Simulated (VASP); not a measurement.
Write the native input for VASP 6.6.1 that does the following.

```
Task                   : single point
Functional             : PBE
Potentials or basis    : VASP PAW PBE potentials, release 64 (Pb_d, Ba_sv, O)
Cutoff                 : 520 eV
k mesh                 : 6 × 6 × 6
Occupations            : fermi-dirac, width 0.05 eV
Spin                   : no spin polarisation
Further INCAR settings : ALGO = Normal; EDIFF = 1e-07; NBANDS = 29
```

The structure of BaPbO3 lies in POSCAR:

```
BaPbO3
1.0
    4.3622210000      0.0000000000      0.0000000000
    0.0000000000      4.3622210000      0.0000000000
    0.0000000000      0.0000000000      4.3622210000
Pb Ba O
1 1 3
Direct
    0.0000000000      0.0000000000      0.0000000000
    0.5000000000      0.5000000000      0.5000000000
    0.5000000000      0.0000000000      0.0000000000
    0.0000000000      0.0000000000      0.5000000000
    0.0000000000      0.5000000000      0.0000000000
```

The cell comes from a database or a generator and needn't be the stable form of this composition.

One way to write it, as run:

INCAR

```
ALGO = Normal ; EDIFF = 1E-7
ENCUT = 520 ; GGA = PE
ISIF = 2 ; ISMEAR = -1
LASPH = T ; LCHARG = F
LREAL = F ; LWAVE = F
NBANDS = 29 ; NELM = 100
PREC = Accurate ; SIGMA = 0.05
```

KPOINTS

```
k-points
0
Gamma
  6 6 6
```

Potentials or basis: VASP PAW PBE potentials, release 64 (Pb_d, Ba_sv, O).

The run is started by

```bash
$ cat potpaw_PBE.64/Pb_d/POTCAR potpaw_PBE.64/Ba_sv/POTCAR potpaw_PBE.64/O/POTCAR > POTCAR
$ mpirun -np 1 vasp_std > vasp.out
```

Results of the run:

```json
{
  "Pressure": "-0.2 GPa",
  "Band gap on the k mesh": "none (metal or under the smearing width)"
}
```

Run time: 21 s on 1 thread of Intel(R) Xeon(R) 6975P-C (Granite Rapids) (shared host), peak memory 0.19 GiB.
